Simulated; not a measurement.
The system is YNiC2.

```
Y Ni C
1.0
     3.61052    0.00000    0.00000
     0.00000    2.24280    2.99123
     0.00000   -2.24280    2.99123
Y Ni C
1 1 2
Direct
  0.00000 0.00314 0.00314
  0.50000 0.61343 0.61343
  0.50000 0.15059 0.45584
  0.50000 0.45584 0.15059
```

The cell is a database's computed one.

```yaml
Program: an electronic-structure code
Task: relaxation of cell and atoms
Functional: BLYP
Potentials_or_basis: built-in PAW
Cutoff: "420 eV (not typed: the program's choice for these potentials)"
k_mesh: 7 × 8 × 8
Occupations: fermi-dirac, width 0.05 eV
Spin: collinear spin, ferromagnetic start
Starting_moments: "[0.0, 1.0, 0.0, 0.0] μB"
```

At the start: volume 12.11 Å³/atom.

Q: Where does the relaxation end?

A: It ends after 8 steps and the volume is 12.76 Å³/atom (+5.4 %); space group Amm2 (No. 38, to 0.05 Å); moment 0.00 μB per cell.

Step by step:
```tsv
step	energy change (eV)	largest force (eV/Å)	volume (Å³)
1	0.0000	0.2774	48.44
2	-0.0291	0.2961	51.78
3	-0.0604	0.1967	50.98
4	-0.0623	0.1181	50.94
5	-0.0629	0.0033	51.01
6	-0.0682	0.0035	51.01
7	-0.0681	0.0005	51.06
8	-0.0682	0.0006	51.06
```

Final structure:
```cif
data_structure
_symmetry_space_group_name_H-M 'P 1'
_symmetry_Int_Tables_number 1
_cell_length_a 3.6748
_cell_length_b 3.8075
_cell_length_c 3.8075
_cell_angle_alpha 73.419
_cell_angle_beta 90.000
_cell_angle_gamma 90.000
_cell_volume 51.06
loop_
_atom_site_label
_atom_site_type_symbol
_atom_site_fract_x
_atom_site_fract_y
_atom_site_fract_z
_atom_site_occupancy
Y1 Y 0.00000 0.00187 0.00187 1
Ni1 Ni 0.50000 0.61557 0.61557 1
C1 C 0.50000 0.15313 0.45243 1
C2 C 0.50000 0.45243 0.15313 1
```

Caveat: the plane-wave basis is chosen anew once the cell has moved, so the energies of steps on either side of that aren't comparable; the PAW data sets come from PBE, with cores solved anew for the run's functional, which leaves a small shift of forces and pressure; the starting moments weren't kept.

Cost: the BLYP cell relaxation behind this (4 atoms in its input) took 98 s on 2 threads of Intel Xeon Platinum 8488C (Sapphire Rapids), with a peak memory of 0.58 GiB. Command: `dft run input.yaml --threads 2 --pin off --max-ram 5632MiB --backend cpu --events-out ev --progress --plain --runs-dir out`. The host was shared, and the program was a development build.
